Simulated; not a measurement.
# Mg5Rh2: which input changes reach the field gradients?

Cell: a COD entry, atoms as given.

Space group P6_3/mmc (No. 194); a = 8.5360, c = 8.0250 Å, γ = 120.00°.

| site | Wyckoff | site symmetry | x | y | z |
| --- | --- | --- | --- | --- | --- |
| Mg1 | 2a | -3m. | 0.0000 | 0.0000 | 0.0000 |
| Mg3 | 6h | mm2 | 0.4670 | 0.9340 | 0.2500 |
| Mg9 | 12k | .m. | 0.1960 | 0.3920 | 0.9390 |
| Rh21 | 2d | -6m2 | 0.3333 | 0.6667 | 0.7500 |
| Rh23 | 6h | mm2 | 0.1200 | 0.2400 | 0.2500 |

One atom of each set is listed.

Reference run. Method: Kohn–Sham DFT, PBE, plane waves and PAW, scalar-relativistic, 420 eV cutoff, Γ-centred 5×5×4 k-points, Fermi–Dirac smearing 0.05 eV.

It gives V_zz (10²¹ V/m²) Rh23 -7.19 (η 0.36), Mg3 -2.92 (η 0.58), among others. Each of these runs changes the input as listed (caps on SCF iterations aside):

A. basis.ecutwfc: not typed → 450 eV; crystal.symmetry: not typed → {detect: false}
B. kpoints.mp_grid.shift: not typed → [0.5, 0.5, 0.5]; total_charge: not typed → -1

**Question.** Which of these changes matter for the gradients?

**Answer.** 

```tsv
run	Rh23 V_zz (η)	Mg3 V_zz (η)	largest change of a gradient tensor, all atoms	note
A	-7.19 (0.35)	-2.91 (0.58)	0.01	converged
B	-7.09 (0.58)	-3.02 (0.62)	0.85	converged; cell charge -1 on a uniform background; the mesh lowers the symmetry; odd number of electrons without spin polarisation
```

Run B moves them most, on Rh23 (V_zz from -7.19 to -7.09); against its own size the tensor moves most on Rh21 among sites above 0.3 (by 0.49, V_zz from -2.53 to -2.05).

Run B changes kpoints.mp_grid.shift, total_charge together, so the table can't tell their shares apart.

On the reference run: The largest force is 0.5 eV/Å, so the atoms aren't at the calculated equilibrium and relaxing them would move these values. With no gap above 0.1 eV, as in a metal, the gradients can converge slowly in k. Without spin–orbit coupling (the program notes it for Rh) the gradients can shift by some per cent, and by up to a factor of two, as the program warns. With these PAW files V_zz is typically within 2 to 3 % of all-electron values, but misses above 10 % occur on Rh.

Timing: 3 timed runs behind this (inputs of 28 atoms) took 70 s to 7.3 min of wall time each, on 4 threads of Arm Neoverse N1. Launch command: `dft run input.yaml --threads 4 --pin off --max-ram 8192MiB --backend cpu --events-out ev --progress --plain --runs-dir out`. The hosts were shared with other jobs. The program was a development build.
